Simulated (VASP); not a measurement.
A calculation with VASP 6.6.1 of NbRu3 (native input, structure from a POSCAR):

INCAR

```
SYSTEM = NbRu3
PREC = Accurate ; ENCUT = 550
EDIFF = 1E-6 ; ISMEAR = 0
SIGMA = 0.02 ; LREAL = .FALSE.
LASPH = .TRUE. ; NELM = 80
ALGO = Fast ; ISIF = 2
LWAVE = .FALSE. ; LCHARG = .FALSE.
GGA = PE ; NBANDS = 38
```

File KPOINTS:

```
regular mesh
0
G
  7 7 7
  0 0 0
```

Contents of POSCAR:

```
NbRu3
3.8851
    1.000002828756      0.000000000000      0.000000000000
    0.000000000000      1.000002828756      0.000000000000
    0.000000000000      0.000000000000      1.000002828756
Ru Nb
3 1
Direct
    0.5000000000      0.0000000000      0.5000000000
    0.5000000000      0.5000000000      0.0000000000
    0.0000000000      0.5000000000      0.5000000000
    0.0000000000      0.0000000000      0.0000000000
```

Potentials or basis: VASP PAW PBE potentials, release 64 (Ru_sv_GW, Nb_sv_GW).

The run is started by

```sh
$ cat potpaw_PBE.64/Ru_sv_GW/POTCAR potpaw_PBE.64/Nb_sv_GW/POTCAR > POTCAR
$ mpirun -np 1 vasp_std > vasp.out
```

The cell comes from a database or a generator and needn't be the stable form of this composition.

Problem. Write the same calculation in another form: ASE script, structure from a POSCAR.

Solution. As run:

The input run.py:

```python
from ase.calculators.vasp import Vasp
from ase.dft.bandgap import bandgap
from ase.io import read

atoms = read('POSCAR')
calc = Vasp(
    directory='calc',
    xc='pbe',
    pp='PBE',
    setups='gw',
    prec='Accurate',
    encut=550,
    ediff=1e-07,
    ismear=0,
    sigma=0.02,
    lreal=False,
    lasph=True,
    nelm=100,
    algo='Fast',
    isif=2,
    lwave=False,
    lcharg=True,
    lelf=True,
    lvhar=True,
    kpts=[7, 7, 7],
    gamma=True,
)
atoms.calc = calc

print('energy (eV):', atoms.get_potential_energy())
print('free energy (eV):', atoms.get_potential_energy(force_consistent=True))
print('forces (eV/A):')
print(atoms.get_forces())
print('stress (eV/A^3, Voigt):', atoms.get_stress())
print('Fermi level (eV):', calc.get_fermi_level())
gap, top, bottom = bandgap(calc)
print('band gap (eV):', gap, 'from (spin, k, band)', top, 'to', bottom)
```

Contents of POSCAR:

```
NbRu3
1.0
    3.8851109900      0.0000000000      0.0000000000
    0.0000000000      3.8851109900      0.0000000000
    0.0000000000      0.0000000000      3.8851109900
Ru Nb
3 1
Direct
    0.5000000000      0.0000000000      0.5000000000
    0.5000000000      0.5000000000      0.0000000000
    0.0000000000      0.5000000000      0.5000000000
    0.0000000000      0.0000000000      0.0000000000
```

Potentials or basis: VASP PAW PBE potentials, release 64 (Ru_sv_GW, Nb_sv_GW).

The run is started by

```sh
$ python run.py
```

Both were run:

|  | native input, structure from a POSCAR | ASE script, structure from a POSCAR |
| --- | --- | --- |
| Pressure | 0.0 GPa | 0.0 GPa |
| Band gap on the k mesh | none (metal or under the smearing width) | none (metal or under the smearing width) |

Keys that steer only the numerical path or the files written may differ.

Of two timed runs behind this (PBE single point; inputs of 4 atoms), the shorter took 1.9 min of wall time and the longer 2.1 min, on one MPI rank of Intel Xeon Platinum 8559C (Emerald Rapids). The hosts were shared, so the times are rough.
